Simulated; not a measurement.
Crystal: KMnF3.

```
Mn K F
1.0
     4.18930    0.00000    0.00000
     0.00000    4.18930    0.00000
     0.00000    0.00000    4.18930
Mn K F
1 1 3
Direct
  0.00000 0.00000 0.00000
  0.50000 0.50000 0.50000
  0.00000 0.00000 0.50000
  0.00000 0.50000 0.00000
  0.50000 0.00000 0.00000
```

Base run:

* Program: an electronic-structure code
* Functional: PBEsol
* Potentials or basis: built-in PAW
* Cutoff: 420 eV (not typed: the program's choice for these potentials)
* k mesh: 5 × 5 × 5
* Occupations: fermi-dirac, width 0.05 eV
* Spin: collinear spin, ferromagnetic start
* Starting moments: [2.0, 0.0, 0.0, 0.0, 0.0] μB
* Fixed moment: 2 μB

Its results: pressure -10.0 GPa; site moments Mn +1.73; K -0.00; F +0.01 μB.

Question: After a change of settings the same cell gave: pressure -0.4 GPa; site moments Mn +4.15; K +0.00; F +0.08 μB. Which change was it?
A. fixed moment from 2 μB to 3 μB; moments at the start from [2.0, 0.0, 0.0, 0.0, 0.0] to [3.0, 0.0, 0.0, 0.0, 0.0]
B. fixed moment from 2 μB to 4 μB; moments at the start from [2.0, 0.0, 0.0, 0.0, 0.0] to [4.0, 0.0, 0.0, 0.0, 0.0]
C. fixed moment from 2 μB to 5 μB; moments at the start from [2.0, 0.0, 0.0, 0.0, 0.0] to [5.0, 0.0, 0.0, 0.0, 0.0]
D. fixed moment from 2 μB to 8 μB; moments at the start from [2.0, 0.0, 0.0, 0.0, 0.0] to [8.0, 0.0, 0.0, 0.0, 0.0]

Answer: C.

Caveats: the total moment is fixed, so each spin has its own Fermi level; a cell with one magnetic atom can't hold antiferromagnetic order, which such compounds often take; the PAW data sets come from PBE, with cores solved anew for the run's functional, which leaves a small shift of forces and pressure; the thresholds are loose for stress.

Timing: 7 timed runs behind this (PBEsol single point; inputs of 5 atoms) took 4.5 to 7.9 s of wall time each (median 6.3 s), on one thread of Intel Xeon at 2.3 GHz. Launch command: `dft run input.yaml --threads 1 --pin off --max-ram 3584MiB --backend cpu --events-out ev --progress --plain --runs-dir out`. The hosts were shared, so the times are rough. The program was a development build.
